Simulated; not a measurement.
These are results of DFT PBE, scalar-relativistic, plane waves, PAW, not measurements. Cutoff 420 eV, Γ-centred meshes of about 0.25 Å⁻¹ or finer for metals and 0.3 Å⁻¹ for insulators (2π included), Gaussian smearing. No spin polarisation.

A is a structure of BaS on record, a cell as deposited in COD. B is the lowest cell that a search over 20 trial structures found without seeing A, relaxed at this level.

A.

Space group Fm-3m (No. 225). a = 6.387 Å, b = 6.387 Å, c = 6.387 Å, α = 90.00°, β = 90.00°, γ = 90.00°
```csv
atom,site,symmetry,x,y,z
Ba,4a,m-3m,0.0000,0.0000,0.0000
S,4b,m-3m,0.5000,0.0000,0.0000
```

B.

Space group Fm-3m (No. 225). a = 6.429 Å, b = 6.429 Å, c = 6.429 Å, α = 90.00°, β = 90.00°, γ = 90.00°
| atom | site | symmetry | x | y | z |
| --- | --- | --- | --- | --- | --- |
| Ba | 4a | m-3m | 0.0000 | 0.0000 | 0.0000 |
| S | 4b | m-3m | 0.5000 | 0.0000 | 0.0000 |

Question: Relax A in the same way. Is it the structure of B, and which is lower?

Answer: A relaxes into the same structure; its volume changes by 2.0 % to 33.21 Å³/atom. The two are level, and the search found it.

Some candidate types were left out of the draw beforehand, so a known form may be missing.

Timing: 3 of the runs behind this (PBE cell relaxation; inputs of 2 atoms) needed 4.2 to 5.6 s of wall time each, on one thread of Intel Xeon 6975P-C (Granite Rapids). Launch command: `dft run input.yaml --threads 1 --pin off --max-ram 2560MiB --backend cpu --events-out ev --progress --plain --runs-dir out`. The hosts were shared, so the times are rough. The program was a development build.
